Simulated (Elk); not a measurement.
# Compton profiles of Os (P6_3/mmc)

```
Os
1.0
     2.73410    0.00000    0.00000
    -1.36705    2.36780    0.00000
     0.00000    0.00000    4.31970
Os
2
Direct
  0.33333 0.66667 0.25000
  0.66667 0.33333 0.75000
```

Computed, not measured; unless marked otherwise by PBEsol, all-electron APW+lo in Elk 11.2.3 with local patches, scalar-relativistic. k mesh 12×12×6, Fermi-Dirac smearing of 0.027 eV, RKmax 7.5. Cell and positions are as listed in the database, not relaxed.

The momentum density of the 60 electrons in bands (cores left out) is summed up to 8 bohr⁻¹ and integrated over planes: J(p) = ∬ ρ(p) d²p⊥, in electrons a cell per bohr⁻¹, impulse approximation, no correlation correction.

Task: What are the directional profiles (Cartesian directions)?

Result: 

```tsv
p (bohr⁻¹)	J[x]	J[y]	J[z]
0.00	13.079	12.739	12.432
0.25	12.541	12.501	12.397
0.50	11.441	11.584	11.824
0.75	10.251	10.361	10.530
1.00	8.943	8.884	8.897
1.25	7.161	7.156	7.041
1.50	5.672	5.500	5.416
1.75	3.957	3.966	4.096
2.00	3.085	3.257	3.226
2.25	2.725	2.710	2.689
2.50	2.336	2.279	2.291
2.75	2.049	2.011	1.994
3.00	1.774	1.801	1.802
3.25	1.649	1.656	1.664
3.50	1.562	1.557	1.556
3.75	1.460	1.460	1.457
4.00	1.362	1.362	1.365
```

Task: How many electrons have |p| along the first direction under 4 bohr⁻¹?

Result: Twice the area under J[x] is 41.91 (the cutoff trims the planes, and the coarse grid in p adds an error of a per cent or so) of 60; the rest lies at higher momentum, in the tails that orthogonality to the cores and any tightly bound shells give, or beyond the cutoff.

Caveats: no spin-orbit coupling on heavy atoms; this read-out of Elk was held against a second program or published values on a few crystals only; momentum cutoff trims the tails of tight shells; anisotropy of a metal carries mesh noise.

Timing: the Elk run behind this (2 atoms in its input, one SCF iteration) took 2.1 min (wall time) on one thread of Arm Neoverse V1. Launch command: `OMP_NUM_THREADS=1 elk`. The host was shared with other jobs.
